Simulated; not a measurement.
Theory: DFT PBE, scalar-relativistic, plane waves, PAW. Settings: cutoff 420 eV, Γ-centred meshes spaced at most about 0.3 Å⁻¹, and about 0.25 Å⁻¹ or finer for metals (2π included), Gaussian smearing. No spin polarisation.

These are static total energies at zero pressure.

Two relaxed structures of LiP5:

A.

```
Li P
1.0
    10.50202    0.00000    0.00000
     0.00000    6.69239    0.00000
     0.00000    0.00000    6.60895
Li P
4 20
Cartesian
  9.6771 3.6113 6.2480
  0.8249 3.0811 2.9435
  6.0759 0.2651 2.9435
  4.4261 6.4273 6.2480
  1.3511 2.6043 5.3780
  9.1509 4.0881 2.0735
  3.8999 5.9505 2.0735
  6.6021 0.7419 5.3780
  9.5215 0.6608 0.5964
  0.9805 6.0315 3.9008
  6.2316 4.0070 3.9008
  4.2705 2.6853 0.5964
  2.0264 0.5219 5.5061
  8.4756 6.1705 2.2017
  3.2246 3.8681 2.2017
  7.2774 2.8243 5.5061
  9.6129 0.5668 3.8019
  0.8891 6.1255 0.4974
  6.1401 3.9130 0.4974
  4.3619 2.7793 3.8019
  3.2362 3.7182 5.5068
  7.2658 2.9742 2.2024
  2.0148 0.3720 2.2024
  8.4872 6.3204 5.5068
```

B.

```
Li P
1.0
     5.92631    0.00000    0.00000
    -2.96315    5.13233    0.00000
     0.00000    0.00000    3.12089
Li P
1 5
Cartesian
  0.0000 0.0000 1.5604
  3.6532 0.0000 0.0000
  -1.8266 3.1638 0.0000
  1.1366 1.9686 0.0000
  0.0000 3.4216 1.5604
  2.9632 1.7108 1.5604
```

Task: Which would you expect to be lower, and how large is the difference?

Result: A is lower, by 0.32 eV/atom. A has space group Pna2_1 (No. 33), 19.4 Å³/atom and a gap of 1.31 eV on its mesh; B has space group P-62m (No. 189), 15.8 Å³/atom and no gap. Counting P atoms around Li (those within 1.25 times the shortest such distance or 1.15 times the sum of covalent radii; a plus sign parts nearer from farther groups), A has Li 3+3 and B has Li 6+6. A and B both hold P–P bonds in all directions. The lower one is the more open, so pressure narrows the difference. In A, Li has 3 P at 2.54–2.63 Å and 3 P at 3.05–3.16 Å; around P on its first site lie 2 P at 2.19 Å and 2 Li at 2.54–2.55 Å; P on its second site has 3 P at 2.24–2.25 Å; 3 more sites not described. In B, around Li lie 6 P at 2.76 Å, 2 Li at 3.12 Å and 6 P at 3.42 Å; P on a site of symmetry m2m is surrounded by 4 P at 2.42 Å and 2 Li at 2.76 Å; around P on a site of symmetry -6 lie 6 P at 2.42 Å, 2 P at 3.12 Å, 3 P at 3.42 Å and 3 Li at 3.42 Å. Origin: A, reached from a cell as deposited in COD; B, invented.

Kohn–Sham gaps at this level usually fall short of measured ones. Cells relaxed within their symmetry can be saddle points.
